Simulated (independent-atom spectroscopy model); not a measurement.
**Na₄I₂O: X-ray fluorescence**

Material: Na₄I₂O, density 3.479 g/cm³ (from a cell in the Crystallography Open Database). Calculated with the Sherman equation for a thick sample under monochromatic light: primary fluorescence only, ideal detector. Only a fixed set of main lines is modelled (Kα, Kβ; from Sc Lℓ, Lη, Lα, Lβ1-4,6,15, Lγ1-3; from Gd Mα and Mβ, which are rough), and Siegbahn partners within 80 eV are merged at their weighted mean. Lines under 1 keV or 0.3 % are left out.

Conditions: 8.048 keV photons, incidence 45°, take-off 45° from the surface.

```
energy (keV)  assignment  relative intensity  depth (μm)
       3.485        I Lℓ                 3.1         3.1
       3.780        I Lη                 1.4         3.5
       3.936     I Lα1,2               100.0         3.8
       4.221       I Lβ1                60.7         4.2
       4.292     I Lβ3,4                23.8         4.3
       4.371       I Lβ6                0.95         4.4
       4.508    I Lβ2,15                17.1         4.6
       4.803       I Lγ1                 5.8         2.8
       5.065     I Lγ2,3                 3.0         2.5
```

The depth is the 1/e sampling depth of each line in this geometry.

No peak is listed for Na, O: its lines are not excited, lie outside the range or fall under the cut.
